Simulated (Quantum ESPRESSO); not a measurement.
Crystal: Fe2O3 (Hematite).

```
Fe O
1.0
     2.51900    1.45435    4.59067
    -2.51900    1.45435    4.59067
     0.00000   -2.90869    4.59067
Fe O
4 6
Direct
  0.35530 0.35530 0.35530
  0.14470 0.14470 0.14470
  0.64470 0.64470 0.64470
  0.85530 0.85530 0.85530
  0.55590 0.25000 0.94410
  0.25000 0.94410 0.55590
  0.94410 0.55590 0.25000
  0.44410 0.75000 0.05590
  0.75000 0.05590 0.44410
  0.05590 0.44410 0.75000
```

Base run:

* Program: Quantum ESPRESSO 7.5
* Functional: PBE
* Potentials or basis: SSSP 1.3 efficiency PBE
* Cutoff: 871 eV
* Density cutoff: 10640 eV
* k mesh: 7 × 7 × 7
* Occupations: fermi-dirac, width 0.05 eV
* Spin: collinear spin, ferromagnetic start
* Starting moments: [3.0, 3.0, 3.0, 3.0, 0.0, 0.0, 0.0, 0.0, 0.0, 0.0] μB

Its results: band gap on the k mesh none (metal or under the smearing width); pressure -4.9 GPa; net moment 13.96 μB per cell; site moments Fe +2.91; O +0.16 μB; largest force 0.886 eV/Å.

**Question.** The run is repeated on the same cell with these changes: functional from PBE to LDA; potentials or basis from SSSP 1.3 efficiency PBE to GBRV 1.5 LDA; cutoff from 871 eV to 612 eV; density cutoff from 10640 eV to 4898 eV. What comes out?

**Answer.** Band gap on the k mesh none (metal or under the smearing width); pressure -22.2 GPa; net moment 12.67 μB per cell; site moments Fe +2.67; O +0.13 μB; largest force 1.061 eV/Å.

Caveats: semilocal functionals often make such compounds metallic where correlation or magnetic order opens a gap, which also shifts bond lengths; only a ferromagnetic start was run, and an antiferromagnetic order may lie lower in energy; so large a pressure means that the cell lies far from this level's equilibrium, or that cutoff or potentials fall short (some runs); forces of over 1 eV/Å show positions far from the minimum, so gaps and moduli don't describe the material at rest (some runs).

Not every run made on this cell is shown here.

Wall times with 10 atoms in the input: LDA band structure, 12 min; PBE single point, 17 min. They ran on 2 MPI ranks of Arm Neoverse V1. This isn't a like-for-like benchmark. The hosts were shared with other jobs, which can slow a run.
